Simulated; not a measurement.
## BN under changes of volume

One of the cells (9.476 Å³/atom); the others are scaled copies at fixed shape and fractional positions:

```
CELL_PARAMETERS angstrom
0.00000 3.49532 2.16609
1.25163 0.00000 2.16609
1.25163 3.49532 0.00000
ATOMIC_POSITIONS crystal
N 0.66665 0.66665 0.33335
B 0.00005 0.00005 0.99995
```

Measurements of this composition are mostly on another form, of space group No. 194.

- Program: an electronic-structure code
- Functional: r2SCAN
- Potentials or basis: all-electron LAPW, scalar-relativistic
- Cutoff: 525 eV (chosen from the basis error)
- Basis error allowed: 0.001 eV/atom
- k mesh: 13 × 13 × 13
- Occupations: fermi-dirac, width 0.05 eV
- Spin: no spin polarisation

```csv
volume (Å³/atom),energy over the lowest point (meV/atom),pressure (GPa),gap on the mesh (eV),largest force (eV/Å)
8.908,25.62,15.7,4.42,0.011
9.097,?,?,?,?
9.287,2.25,4.4,4.39,0.009
9.476,0.00,-0.5,4.38,0.008
9.666,3.31,-5.0,4.36,0.007
9.855,11.70,-9.1,4.35,0.006
10.045,24.71,-12.8,4.33,0.006
```

**Question.** What does the run at 9.097 Å³/atom give?

**Answer.** Energy over the lowest point 10.60 meV/atom; pressure 9.8 GPa; gap on the mesh 4.40 eV; largest force 0.010 eV/Å.

Worked out: A Birch-Murnaghan fit of order 3 (a polynomial in V^(-2/3)) to the other rows has its minimum at 9.46 Å³/atom with B0 = V·E''(V) = 237 GPa and B' = 3.6 at fixed shape and positions, which overstates the stiffness. It gives 10.61 meV/atom at 9.097 Å³/atom, against the run's 10.60, and -dE/dV = 9.8 GPa, against 9.8. A straight line through the other rows of the gap, of slope -0.735 eV per unit of ln V, gives 4.41 eV, against the run's 4.40.

Energies are extrapolated to zero smearing.

Caveats: an odd mesh through Γ misses points on the zone boundary, where band edges often lie.

Cost: 7 timed runs behind this (r2SCAN single point; inputs of 2 atoms) took 55 to 67 s of wall time each (median 62 s), on one thread of Intel Xeon at 2.7 GHz. Launch command: `dft run input.yaml --threads 1 --pin off --max-ram 3072MiB --backend cpu --events-out ev --progress --plain --runs-dir out`. The hosts were shared, so the times are rough. The program was a development build.
